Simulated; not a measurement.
LiAg, one cell by several methods

```yaml
crystal:
  lattice:
    - [3.16800, -0.03168, -0.03168]
    - [-0.03168, 3.16800, -0.03168]
    - [-0.03168, -0.03168, 3.16800]
  atoms:
    - { symbol: Li, position: [0.00000, 0.00000, 0.00000] }
    - { symbol: Ag, position: [0.50000, 0.50000, 0.50000] }
```

Atom numbers follow the list: Li1, Ag2.

The geometry is COD entry 9008815, unchecked; take it as a test cell. The listed cell was then made from it by scaling, straining or moving an atom.

Methods: DFT, LDA, PAW with the program's default frozen-core files, scalar-relativistic; DFT, LDA, all-electron PAW with datasets made for the crystal, scalar-relativistic; DFT, LDA, all-electron LAPW, scalar-relativistic.

For PAW: a Γ-centred 13×13×13 k mesh, Fermi–Dirac smearing of 0.05 eV, cutoff 420 eV, no spin polarisation; the PAW files were made with PBE, and the program remakes their frozen cores for this functional. The crystal-made all-electron datasets (AE datasets) take a cutoff of 260 eV at this cell. LAPW targets a basis error of 0.5 meV/atom. The runs share mesh, smearing and spin set-up. Plane-wave (PAW) pressures include the program's estimate of the Pulay term.

Stress and pressure are positive in compression.

The change that made this cell: equal xy, yz and zx engineering shear strains of -2 %.

No spin–orbit coupling: at heavy atoms the gradients can be off by tens of per cent for that reason.

In a metal, gradients converge slowly with the k mesh: the values move by tens of per cent from one mesh to another, at times in sign, so only the comparison on one mesh counts.

| quantity | PAW | AE datasets | LAPW |
| --- | --- | --- | --- |
| pressure (GPa) | -5.12 | -5.12 | -5.11 |
| stress yz (GPa) | 0.59 | 0.59 | 0.59 |
| stress xz (GPa) | 0.59 | 0.59 | 0.59 |
| stress xy (GPa) | 0.59 | 0.59 | 0.59 |
| field gradient Vzz at Ag2 (10²¹ V/m²) | 0.94 | 0.94 | – |

Timing: 3 timed runs behind this (inputs of 2 atoms) took 4.2 to 15 s of wall time each, on one thread of Intel Xeon 6975P-C (Granite Rapids). Launch command: `dft run input.yaml --threads 1 --pin off --max-ram 3072MiB --backend cpu --events-out ev --progress --plain --runs-dir out`. The hosts were shared with other jobs. The program was a development build.
